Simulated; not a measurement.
Is this MnB result the lowest state?

We look at MnB: a measured crystal structure (space group Pnma), with 8 atoms per cell. Source: COD entry 4003013; it may be a high-temperature, high-pressure or metastable form.

All numbers below come from a development build ahead of 0.2.0, DFT, PBE, PAW, plane waves, scalar-relativistic.

```yaml
crystal:
  lattice:
    - [5.56318, 0.0, 0.0]
    - [0.0, 2.97685, 0.0]
    - [0.0, 0.0, 4.14724]
  atoms:
    - { symbol: Mn, position: [0.17588, 0.25, 0.12083] }
    - { symbol: Mn, position: [0.32412, 0.75, 0.62083] }
    - { symbol: Mn, position: [0.67588, 0.25, 0.37917] }
    - { symbol: Mn, position: [0.82412, 0.75, 0.87917] }
    - { symbol: B, position: [0.0341, 0.25, 0.6128] }
    - { symbol: B, position: [0.4659, 0.75, 0.1128] }
    - { symbol: B, position: [0.5341, 0.25, 0.8872] }
    - { symbol: B, position: [0.9659, 0.75, 0.3872] }
hamiltonian:
  xc: pbe
  pseudopotentials: { kind: paw }
basis:
  ecutwfc: 420
kpoints:
  mp_grid: { grid: [4, 7, 5] }
scf:
  occupations: { method: fermi_dirac, width: 0.05 }
  lower_state_search: "off"
output:
  forces: true
  stress: true
magnetization:
  spin_polarized: true
```

Time: 8 s on 2 threads of Arm Neoverse V2, with other jobs on the host, peak memory 0.47 GiB.

The end of the output:

```
SCF converged after 11 iterations
Magnetization: 7.7244 μB (39.8622 up, 32.1378 down)
Absolute magnetization: 8.6267 μB (∫|ρ↑−ρ↓|, with the PAW one-centre terms)
Spin contamination: 0.1442 ħ² per cell (⟨S²⟩ above its minimum at these occupations)
Per-site moments (μB) at R_I (Å): [(1.9076, 0.9023), (1.9076, 0.9023), (1.9076, 0.9023), (1.9076, 0.9023), (-0.0666, 0.7418), (-0.0666, 0.7418), (-0.0666, 0.7418), (-0.0666, 0.7418)]
Free energy (F): -16222.965508 eV
Harris-Foulkes:  -16222.965508 eV  (|F-HF|=1.96e-9)
Internal energy: -16222.936074 eV  (E = F + TS)
E sigma→0 (E₀):  -16222.950791 eV
Entropy (-TS):   -0.029434 eV (-3.679 meV/atom)
Fermi energy:    17.105829 eV
--- Forces (eV/Å), atoms counted from 1 ---
  atom   1  Mn    -0.01012379    -0.00000000     0.06959314
  atom   2  Mn     0.01012379     0.00000000     0.06959314
  atom   3  Mn    -0.01012379     0.00000000    -0.06959314
  atom   4  Mn     0.01012379     0.00000000    -0.06959314
  atom   5  B     -0.04049089    -0.00000000     0.09754481
  atom   6  B      0.04049089     0.00000000     0.09754481
  atom   7  B     -0.04049089     0.00000000    -0.09754481
  atom   8  B      0.04049089     0.00000000    -0.09754481
--- Stress (GPa, compression-positive) ---
       -8.873905       0.000000       0.000000
        0.000000      -4.395548       0.000000
        0.000000       0.000000      -6.845982
  P = ⅓ Tr σ = -6.7051 GPa (-67.051 kbar)
```

No moments are typed, so the program seeds parallel moments of its own.

Site moments are taken inside atomic spheres and don't add up to the total.

The run converged. Is this the lowest state of the cell, and if not, what lies lower and how is it reached?

As far as the runs go, yes: it is the lowest of 4 states reached by 15 converged runs, and the next lies 82.0 meV/atom higher (antiferromagnetic, site moments Mn1 1.50, Mn2 1.50, Mn3 -1.50, Mn4 -1.50 μB, total 0.00 μB per cell, no gap on the k-mesh). That doesn't prove a ground state. Orders that need a larger cell or non-collinear spins weren't tried. Sign patterns typed on Mn1 Mn2 Mn3 Mn4: ++++, +-+-, ++--, +++-, +000; other orders that fit weren't typed.
